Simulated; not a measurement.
SnSb (Stistaite):

```xyz
2
Lattice="2.1534 1.2433 3.5737 -2.1534 1.2433 3.5737 0.0000 -2.4865 3.5737" Properties=species:S:1:pos:R:3 pbc="T T T"
Sb    0.0000    0.0000    5.3606
Sn    0.0000    0.0000    0.0000
```

```yaml
Program: an electronic-structure code
Task: relaxation of cell and atoms
Functional: PBEsol
Dispersion: D4
Potentials_or_basis: built-in PAW
Cutoff: "420 eV (not typed: the program's choice for these potentials)"
k_mesh: 8 × 8 × 8
Occupations: fermi-dirac, width 0.05 eV
Spin: no spin polarisation
```

At the start: volume 28.70 Å³/atom.

**Question.** How do energy, volume and symmetry change on relaxing?

**Answer.** It ends after 5 steps and the volume is 27.49 Å³/atom (-4.2 %); space group Fm-3m (No. 225, to 0.05 Å).

Step by step:
| step | energy change (eV) | largest force (eV/Å) | volume (Å³) |
| --- | --- | --- | --- |
| 1 | 0.0000 | 0.0000 | 57.41 |
| 2 | -0.0137 | 0.0000 | 53.51 |
| 3 | -0.0216 | 0.0000 | 55.12 |
| 4 | -0.0217 | 0.0000 | 54.98 |
| 5 | -0.0211 | 0.0000 | 54.98 |

Final structure:
```yaml
crystal:
  lattice:
    - [2.13413, 1.23214, 3.48506]
    - [-2.13413, 1.23214, 3.48506]
    - [0.00000, -2.46428, 3.48506]
  atoms:
    - { symbol: Sb, position: [0.50000, 0.50000, 0.50000] }
    - { symbol: Sn, position: [0.00000, 0.00000, 0.00000] }
```

Caveat: the plane-wave basis is chosen anew once the cell has moved, so the energies of steps on either side of that aren't comparable; the PAW data sets come from PBE, with cores solved anew for the run's functional, which leaves a small shift of forces and pressure.

Time and hardware: the PBEsol+D4 cell relaxation behind this (2 atoms in its input) took 11 s of wall time on 2 threads of Intel Xeon at 2.7 GHz, with a peak memory of 0.42 GiB. Command: `dft run input.yaml --threads 2 --pin off --max-ram 5632MiB --backend cpu --events-out ev --progress --plain --runs-dir out`. The host was shared, and the program was a development build.
